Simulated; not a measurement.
# ScIr: enthalpy under pressure, worked through

All numbers below come from DFT r2SCAN, scalar-relativistic, plane waves, PAW. Settings: 500 eV cutoff, 14×14×14 k-mesh, Gaussian smearing of 0.10 eV, no spin polarisation.

The relaxed crystal:

```
Sc Ir
1.0
     3.21202    0.00000    0.00000
     0.00000    3.21202    0.00000
     0.00000    0.00000    3.21202
Sc Ir
1 1
Direct
  0.50000 0.50000 0.50000
  0.00000 0.00000 0.00000
```

Cell and atoms were relaxed at each target pressure within the start's symmetry (Pm-3m), at zero temperature; other phases can be more stable under pressure. H = E + PV with P the target; E is the free energy at the smearing used, whose derivative the pressure is, per atom and counted from zero pressure.

Spin–orbit coupling is left out, which can shift energies with elements as heavy as these.

| P (GPa) | V (Å³/atom) | E − E0 (meV) | H − H0 (meV) |
| --- | --- | --- | --- |
| 0 | 16.569 | 0.0 | 0.0 |
| 3 | 16.310 | 2.3 | 307.7 |
| 8 | 15.909 | 15.9 | 810.2 |
| 15 | 15.429 | 50.0 | 1494.6 |
| 30 | 14.594 | 165.7 | 2898.3 |
| 60 | 13.382 | 498.6 | 5509.9 |

Thermodynamics gives dH/dP = V along a relaxed path. Integrate V over P by the trapezoid rule and compare with the computed enthalpies.

With 1 eV/Å³ = 160.22 GPa, each step adds the mean volume times ΔP / 160.22:
```
P (GPa)  ∫V dP (meV) H − H0 (meV) difference (meV)
      3        307.8         307.7               0.1
      8        810.6         810.2               0.3
     15       1495.2        1494.6               0.6
     30       2900.6        2898.3               2.3
     60       5519.7        5509.9               9.8
```

V(P) curves upward, so the trapezoid rule runs high; integrating a smooth curve through the same points puts that excess at about 8.9 meV at 60 GPa, against the 9.8 meV found.

At 60 GPa, how much of the enthalpy change is stored energy and how much is the PV term?

E rises by 499 meV/atom and PV is 60 × 13.382 / 160.22 = 5011 meV/atom, so PV makes 91 % of ΔH. So between rival structures at high pressure a small difference in volume can outweigh the difference in energy: 1 % of this volume is worth 50.1 meV/atom at this pressure.

What bulk modulus do the lowest pressures give?

From the pressures that the runs reached, -3.07 GPa (16.864 Å³) and 2.93 GPa (16.310 Å³), B = −ΔP/Δln V = 6.00 / 0.0334 = 180 GPa, a mean over that range.

Cost: 7 of the runs behind this (inputs of 2 atoms) took 13 to 22 s of wall time each (median 13 s), on one thread of Intel Xeon 6975P-C (Granite Rapids), where recorded. For example: r2SCAN cell relaxation, 22 s. Launch command of the longest: `dft run input.yaml --threads 1 --pin off --max-ram 2560MiB --backend cpu --events-out ev --progress --plain --runs-dir out`. Some hosts were shared, so the times are rough. The program was a development build.
